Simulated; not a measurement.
Runs of the program on LaBi. The structure is cubic, space group Fm-3m (No. 225). The conventional cell has a = 6.565 Å, b = 6.565 Å, c = 6.565 Å, α = 90.00°, β = 90.00°, γ = 90.00°. Bi (site symmetry m-3m) has 6 La at 3.28 Å as nearest neighbours. La (site symmetry m-3m) is surrounded by 6 Bi at 3.28 Å.

```tsv
level	U	gap on the mesh (eV)	pressure (GPa)
LDA+U	La f U = 8 eV	none	(a)
LDA+U	La f U = 2 eV	none	-1.4
LDA+U	La f U = 6 eV	none	-1.0
LDA	-	none	-1.5
LDA+U	La f U = 3 eV	none	(b)
```

Alike in all rows: task density of states; potentials or basis all-electron LAPW, scalar-relativistic; no spin polarisation; cell as given; k mesh 7 × 7 × 7; cutoff (eV) 163; smearing fermi-dirac 0.05 eV; basis error allowed 0.001 eV/atom.

Q: Estimate the missing entries.

A: (a) -0.8; (b) -1.3.

Caveats: spin-orbit coupling is left out, which moves the levels of the heavy elements; U is the effective U less J, on atomic orbitals that reach past the spheres (some runs); U without spin polarisation on a metal has little footing (some runs); the U is typed as a test and isn't derived for this compound (some runs).

A k mesh can miss the band edges, and the runs leave out spin-orbit coupling on Bi, La.

A gap of «none» marks a metal or a gap under the smearing width.

Time and hardware: 5 timed runs behind this (inputs of 2 atoms) took 4 to 5 s of wall time each (median 4.9 s), on 2 threads of Arm Neoverse V2. Launch command: `dft run input.yaml --threads 2 --pin off --max-ram 6144MiB --backend cpu --events-out ev --progress --plain --runs-dir out`. The hosts were shared, so the times are rough. The program was a development build.
